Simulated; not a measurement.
# HgSe (Fm-3m): settings compared, part 2 of 2

The steps go on from the part before.

### Step 3. Relaxation of cell and atoms, revPBE+D3(BJ)

Input file input.yaml:

```yaml
crystal:
  lattice:
    - [0.0, 2.904612, 2.904612]
    - [2.904612, 0.0, 2.904612]
    - [2.904612, 2.904612, 0.0]
  atoms:
    - { symbol: Hg, position: [0.0, 0.0, 0.0] }
    - { symbol: Se, position: [0.5, 0.5, 0.5] }
hamiltonian:
  xc: revpbe
  pseudopotentials: { kind: paw }
  dispersion: d3bj
kpoints:
  mp_grid: { grid: [8, 8, 8] }
scf:
  occupations: { method: fermi_dirac, width: 0.05 }
output:
  forces: true
  stress: true
  eigenvalues: true
relax:
  f_tol: 0.01
  max_steps: 40
  cell: { stress_tol: 0.05 }
```

Potentials or basis: built-in PAW.

Started as:

```
$ dft run input.yaml --threads 2 --pin off --max-ram 5632MiB --backend cpu --events-out ev --progress --plain --runs-dir out
```

Run time: 5.7 s. Hardware: 2 threads of Arm Neoverse V1, shared host; peak memory 0.34 GiB.

Results (log left out):

```yaml
Free_energy: -19298.8655 eV
Relaxed_volume: 22.91 Å³/atom
Relaxed_cell: a = 4.016 Å, b = 4.016 Å, c = 4.016 Å, α = 60.00°, β = 60.00°, γ = 60.00°
Space_group_after_relaxing_to_0.05_Å: Fm-3m (No. 225)
Energy_gained_by_relaxing: 20.9 meV/atom
Ionic_steps: 5
Pressure_after_relaxing: 0.0 GPa
Band_gap_on_the_k_mesh: none (metal or under the smearing width)
```

The path:
| step | energy change (eV) | largest force (eV/Å) | volume (Å³) |
| --- | --- | --- | --- |
| 1 | 0.0000 | 0.0000 | 49.01 |
| 2 | -0.0273 | 0.0000 | 44.06 |
| 3 | -0.0421 | 0.0000 | 46.07 |
| 4 | -0.0425 | 0.0000 | 45.81 |
| 5 | -0.0418 | 0.0000 | 45.81 |

Final structure:
```
CELL_PARAMETERS angstrom
0.00000 2.84000 2.84000
2.84000 0.00000 2.84000
2.84000 2.84000 0.00000
ATOMIC_POSITIONS crystal
Hg 0.00000 0.00000 0.00000
Se 0.50000 0.50000 0.50000
```

Levels at points of the mesh, in eV from the Fermi level:
```csv
k point,band 14,band 15,band 16,band 17,band 18,band 19,band 20,band 21,band 22
"(0.00, 0.00, 0.00)",-6.64,-6.64,-1.23,-1.22,-1.22,-1.22,9.18,9.18,9.18
"(0.00, 0.00, -0.50)",-6.36,-6.36,-5.37,0.13,0.13,2.73,4.70,5.02,5.02
"(0.00, -0.50, -0.50)",-6.26,-5.70,-4.70,-2.66,-2.66,-2.24,6.07,9.55,10.32
```

Caveat: the plane-wave basis is chosen anew once the cell has moved, so the energies of steps on either side of that aren't comparable; pairwise dispersion overbinds metals, which lowers pressure and volume; the PAW data sets come from PBE, with cores solved anew for the run's functional, which leaves a small shift of forces and pressure. Spin-orbit coupling is left out, which matters for the levels of Hg.

### Step 4. Relaxation of cell and atoms, revPBE+D4

Edit input.yaml of step 3 so:

```diff
@@ -11,3 +11,3 @@
   pseudopotentials: { kind: paw }
-  dispersion: d3bj
+  dispersion: d4
 kpoints:
```

Potentials or basis: built-in PAW.

Started as:

```
$ dft run input.yaml --threads 2 --pin off --max-ram 5632MiB --backend cpu --events-out ev --progress --plain --runs-dir out
```

Output:

```text
Warning: RAYON_NUM_THREADS=2 ignored (pool sized by the plan → 2); use --threads N
Engine: dft, aarch64-unknown-linux-gnu
Pseudopotentials: kind: paw
Pseudopotential: Hg, paw, valence charge 20, recommended cutoff 420 eV (normal), Hg.paw
Pseudopotential: Se, paw, valence charge 16, recommended cutoff 420 eV (normal), Se.paw
Functional definition: revPBE
  parameter kappa = 1.245
  parameter beta = 0.06672455060314922
  exchange = pbe_x(kappa = kappa, mu = beta*pi^2/3)
  correlation = pbe_c(beta = beta)
Crystal: 2 atoms, lattice volume = 49.011 Å³
[... 102 lines left out ...]
  P = ⅓ Tr σ = -0.0135 GPa (-0.135 kbar)
--- Band table (eV; the first three rows and the last of 29) ---
  k-point 0: bands = ["-102.5379", "-51.0292", "-51.0292", "-51.0292", "-35.5582", "-35.5582", "-35.5569", "-35.5569", "-35.5569", "-1.7504", "5.3415", "5.3415", "5.3600", "5.3600", "5.3600", "10.7055", "10.7684", "10.7684", "10.7684", "21.1361", "21.1361", "21.1361"]
  k-point 1: bands = ["-102.5379", "-51.0294", "-51.0293", "-51.0293", "-35.5582", "-35.5582", "-35.5568", "-35.5568", "-35.5568", "-1.6223", "5.2566", "5.2566", "5.3263", "5.3973", "5.3973", "8.9980", "10.9463", "10.9463", "12.5180", "19.3194", "20.2514", "20.2514"]
  k-point 2: bands = ["-102.5379", "-51.0298", "-51.0293", "-51.0293", "-35.5581", "-35.5581", "-35.5568", "-35.5568", "-35.5568", "-1.2790", "5.0626", "5.0626", "5.1667", "5.4943", "5.4943", "7.5897", "11.3866", "11.3866", "14.0024", "17.5919", "18.6743", "18.6743"]
  k-point 28: bands = ["-102.5379", "-51.0300", "-51.0300", "-51.0297", "-35.5582", "-35.5580", "-35.5567", "-35.5567", "-35.5565", "-0.6927", "4.9951", "5.3103", "5.3103", "5.7368", "6.1023", "7.9027", "8.4537", "8.4537", "14.0415", "17.6528", "19.3047", "19.3047"]
--- Relaxed structure (4 steps of the walk, 4 accepted, 1 SCFs on fresh bases) ---
  F+E_penalty+E_count = -19298.72304759 eV   max|allowed force component| = 1.824e-30 eV/Å   (the final SCF, on the basis selected at the relaxed cell)
  cell:  # Å, volume = 46.2534 Å³
    - [-1.4000860281010867e-34, 2.849078868113933, 2.849078868113933]
    - [2.849078868113933, -5.651537068048346e-34, 2.849078868113933]
    - [2.849078868113933, 2.849078868113933, -3.9966824383024775e-34]
  atoms:
    - { symbol: Hg, position: [6.906867510722494e-36, -1.1741674768223106e-35, -6.906867510722887e-36] }
    - { symbol: Se, position: [0.5, 0.5, 0.5] }
```

It took 6 s on 2 threads of Arm Neoverse V1, shared host; peak memory 0.34 GiB.

Results:

| Quantity | Value |
| --- | --- |
| Free energy | -19298.7230 eV |
| Relaxed volume | 23.13 Å³/atom |
| Relaxed cell | a = 4.029 Å, b = 4.029 Å, c = 4.029 Å, α = 60.00°, β = 60.00°, γ = 60.00° |
| Space group after relaxing (to 0.05 Å) | Fm-3m (No. 225) |
| Energy gained by relaxing | 15.4 meV/atom |
| Ionic steps | 5 |
| Pressure after relaxing | 0.0 GPa |
| Band gap on the k mesh | none (metal or under the smearing width) |

Step by step:
| step | energy change (eV) | largest force (eV/Å) | volume (Å³) |
| --- | --- | --- | --- |
| 1 | 0.0000 | 0.0000 | 49.01 |
| 2 | -0.0205 | 0.0000 | 44.73 |
| 3 | -0.0311 | 0.0000 | 46.43 |
| 4 | -0.0313 | 0.0000 | 46.25 |
| 5 | -0.0308 | 0.0000 | 46.25 |

Final structure:
```yaml
crystal:
  lattice:
    - [0.00000, 2.84908, 2.84908]
    - [2.84908, 0.00000, 2.84908]
    - [2.84908, 2.84908, 0.00000]
  atoms:
    - { symbol: Hg, position: [0.00000, 0.00000, 0.00000] }
    - { symbol: Se, position: [0.50000, 0.50000, 0.50000] }
```

Levels at points of the mesh, in eV from the Fermi level:
| k point | band 14 | band 15 | band 16 | band 17 | band 18 | band 19 | band 20 | band 21 | band 22 |
| --- | --- | --- | --- | --- | --- | --- | --- | --- | --- |
| (0.00, 0.00, 0.00) | -6.60 | -6.60 | -1.26 | -1.19 | -1.19 | -1.19 | 9.17 | 9.17 | 9.17 |
| (0.00, 0.00, -0.50) | -6.33 | -6.33 | -5.33 | 0.13 | 0.13 | 2.75 | 4.64 | 5.03 | 5.03 |
| (0.00, -0.50, -0.50) | -6.23 | -5.69 | -4.62 | -2.61 | -2.61 | -2.23 | 6.08 | 9.49 | 10.26 |

Caveat: the plane-wave basis is chosen anew once the cell has moved, so the energies of steps on either side of that aren't comparable; pairwise dispersion overbinds metals, which lowers pressure and volume; the PAW data sets come from PBE, with cores solved anew for the run's functional, which leaves a small shift of forces and pressure. The run has no spin-orbit coupling, so splittings on Hg are missing.

### Step 5. The runs side by side

| level | gap on the mesh (eV) | pressure (GPa) | relaxed volume (Å³/atom) |
| --- | --- | --- | --- |
| RPBE+D4 | none | 0.0 | 23.05 |
| revPBE+D3(BJ) | none | 0.0 | 22.91 |
| revPBE+D4 | none | 0.0 | 23.13 |

Alike in all rows: task relaxation of cell and atoms; potentials or basis built-in PAW; no spin polarisation; cell relaxed; k mesh 8 × 8 × 8; cutoff (eV) 420; smearing fermi-dirac 0.05 eV.

Caveats: the plane-wave basis is chosen anew once the cell has moved, so the energies of steps on either side of that aren't comparable; pairwise dispersion overbinds metals, which lowers pressure and volume; the PAW data sets come from PBE, with cores solved anew for the run's functional, which leaves a small shift of forces and pressure.

Absolute energies hang on the potentials; compare differences alone.
